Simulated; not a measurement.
## NdN: predicting SCF behaviour

System: NdN, an experimental structure (space group Fm-3m); the cell holds 2 atoms. The computed pressure is over 10 GPa in size, so the cell is far from the computed equilibrium volume. Source: COD entry 1538276, which need not be the ambient phase.

```
N Nd
1.0
     0.00000    2.58050    2.58050
     2.58050    0.00000    2.58050
     2.58050    2.58050    0.00000
N Nd
1 1
Direct
  0.00000 0.00000 0.00000
  0.50000 0.50000 0.50000
```

Site labels below count the atoms in this order, from 1.

The calculation used DFT, PBE, PAW, plane waves, scalar-relativistic.

```
Plane-wave cutoff : 420 eV
k-point mesh      : 7×7×7 (Γ-centred)
Occupations       : Fermi–Dirac smearing, 0.02 eV
Spin              : off
```

The starting density is a sum of atomic densities corrected by a trained network, so it is already close to self-consistency.

Spin–orbit coupling is left out, so orbital moments of the f shell are missing. A semilocal functional without U tends to delocalise d and f electrons. Spin is off, though the compound may be magnetic.

Default run: converged in 9 iterations, with no gap on the k-mesh. The search for lower states is off, and runs that name a mixer don't switch to direct minimisation.

**Question.** Outcome with linear mixing, β 0.4, Kerker (limit 70 iterations)?

**Answer.** Not converged after 70 iterations. The residual swings between 1e-01 and 3e+02 eV without settling.

**Question.** Change to linear mixing, β 0.5, no preconditioner (limit 70 iterations). Does it converge, and to what?

**Answer.** Not converged after 70 iterations. The run falls into a cycle of 2 steps and the residual stays around 8e+02 eV: the energy estimate swings by 300 eV, as each step overshoots and the next one undoes it.

**Question.** What happens with Anderson, β 0.2, history 4, no preconditioner (limit 70 iterations)?

**Answer.** Converged in 13 iterations: the same free energy.

**Question.** Outcome with linear mixing, β 0.7, Kerker (limit 70 iterations)?

**Answer.** Not converged after 70 iterations. The run falls into a cycle of 2 steps and the residual stays around 4e+02 eV: the energy estimate swings by 180 eV, as each step overshoots and the next one undoes it.

**Question.** What happens with one k-point (Gamma), no switch to direct minimisation (limit 70 iterations)?

**Answer.** Converged in 17 iterations: free energy shifted by +3787 meV/atom, pressure 15.8 GPa against -14.1.

**Question.** Rank these settings by the iterations they needed, fewest first.
A. MSR1 mixing, preconditioner LDOS
B. Anderson, β 0.2, history 4, no preconditioner
C. Anderson, β 0.5, backtracking line search
D. default SCF settings

**Answer.** D (9), A (10), C (11), B (13).

Timing: 8 timed runs behind this (inputs of 2 atoms; 3 unconverged or failed) lasted 0.53 to 7 s of wall time each (median 1.2 s), on 2 threads of Arm Neoverse V1. Launch command: `dft run input.yaml --threads 2 --pin off --max-ram 5120MiB --backend cpu --events-out ev --progress --plain --runs-dir out`. The hosts were shared, and the program was a development build.
